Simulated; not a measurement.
A series in volume scale on CdSe

Results calculated with an electronic-structure code, not measured. Free energy against uniform scaling of the volume at fixed shape and fractions; periodic cell, basis, potentials, k mesh and filling as listed.

The cell before it is scaled or strained (space group Fm-3m, No. 225):
```
CdSe
1.0
      0.0000     2.8740     2.8740
      2.8740     0.0000     2.8740
      2.8740     2.8740     0.0000
Cd Se
1 1
Direct
  0.00000 0.00000 0.00000
  0.50000 0.50000 0.50000
```

Settings of every row: functional PBEsol; dispersion none; potentials PAW; wave cutoff 510 eV; density cutoff 2040 eV; k mesh 6x6x6; k shift 0x0x0; occupations fermi dirac; smearing width 0.05 eV; spin none.

Limits: coarse k mesh, up to 40 meV an atom off; the cell comes from a prototype or a list of computed structures and needn't be the stable phase.

| row | volume scale | V (Å³/atom) | energy above lowest point (meV/atom) |
| --- | --- | --- | --- |
| 1 | 0.9 | 21.365 | 8.7 |
| 2 | 0.925 | 21.958 | 0.5 |
| 3 | 0.95 | 22.552 | 0 |
| 4 | 0.975 | 23.145 | 6 |
| 5 | 1 | 23.739 | 17.4 |
| 6 | 1.025 | 24.332 | 33.6 |
| 7 | 1.05 | 24.926 | ? |
| 8 | 1.075 | 25.519 | 77.7 |
| 9 | 1.1 | 26.113 | 104.5 |

Question: what energy above lowest point should row 7 give?

Worked fit of energy above lowest point. Take u = (V_r/V)^(2/3) − 1 with V_r = 23.442 Å³ an atom, which is twice the finite (Eulerian) strain; such expansions in the strain, on which the Birch-Murnaghan equation of state is built, carry the rest volume and the bulk modulus. The shown rows have u = 0.0638, 0.04456, 0.02614, 0.00854, -0.00836, -0.02454, -0.05502, -0.06941. Least squares give energy above lowest point = 11.02 − 681.8 × u + 9855 × u² + 3987 × u³ meV/atom; a parabola predicts inner rows, each left out in turn, worse (root mean square 0.28 against 0.066 meV/atom). The rows lie off it by 0.0, -0.1, 0.0, 0.1, 0.0, 0.0, 0.0, 0.0. Its lowest point lies at u = 0.0339, or V = 22.3 Å³ an atom, and the curvature there gives the bulk modulus at fixed shape and fractions, B = (4/9)(1 + u)² E″(u)/V = 70 GPa. The withheld row has u = -0.0401, so the fit gives 11.02 − 681.8 × (-0.0401) + 9855 × (-0.0401)² + 3987 × (-0.0401)³ = 54.0 meV/atom.

The calculation gave 53.9 meV/atom. The fit lies 0.1 meV/atom (0.096 % of the column's range) above it, one unit of the last digit.

Timing: 9 timed runs behind this (inputs of 2 atoms) took 0.78 to 1.1 s of wall time each (median 0.94 s), on one thread of Arm Neoverse V1. The hosts were shared with other jobs. The program was a development build.
